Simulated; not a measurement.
Crystal: ZrGa3.

```
Zr Ga
1.0
    -1.98550    1.98550    4.36450
     1.98550   -1.98550    4.36450
     1.98550    1.98550   -4.36450
Zr Ga
1 3
Direct
  0.00000 0.00000 0.00000
  0.25000 0.75000 0.50000
  0.75000 0.25000 0.50000
  0.50000 0.50000 0.00000
```

| Item | Value |
| --- | --- |
| Program | unnamed code |
| Task | single point |
| Functional | PBE |
| Potentials or basis | built-in PAW |
| Cutoff | 420 eV (not typed: the program's choice for these potentials) |
| k mesh | 9 × 9 × 9 |
| Occupations | fermi-dirac, width 0.05 eV |
| Spin | no spin polarisation |

On this cell: pressure 2.3 GPa; largest force under 0.003 eV/Å; band gap on the k mesh none (metal or under the smearing width).

The same run follows on a disturbed copy (atoms moved at random, drawn with an rms of 0.05 Å):

```
CELL_PARAMETERS angstrom
-1.98550 1.98550 4.36450
1.98550 -1.98550 4.36450
1.98550 1.98550 -4.36450
ATOMIC_POSITIONS crystal
Zr 0.00229 0.00895 0.00523
Ga 0.24529 0.76421 0.50940
Ga 0.75611 0.24344 0.50288
Ga 0.49778 0.50479 0.99979
```

Problem. What does the disturbed cell give?

Solution. The energy (extrapolated to zero smearing) moves by +5.1 meV/atom; pressure 2.4 GPa; largest force 0.378 eV/Å; band gap on the k mesh none (metal or under the smearing width).

Forces in eV/Å, atoms in the order of the input:
```
Zr  -0.065 -0.046 -0.294
Ga  -0.234  0.135  0.153
Ga   0.232 -0.181  0.237
Ga   0.067  0.092 -0.096
```

Stress tensor (GPa, compression positive):
```
-0.69 -0.12  0.04
-0.12 -0.56 -0.02
 0.04 -0.02  8.50
```

Time and hardware: of two timed runs behind this (PBE single point; inputs of 4 atoms), the shorter took 3.9 s of wall time and the longer 43 s, on 2 threads of Arm Neoverse V2. Launch command: `dft run input.yaml --threads 2 --pin off --max-ram 5120MiB --backend cpu --events-out ev --progress --plain --runs-dir out`. The hosts were shared with other jobs. The program was a development build.
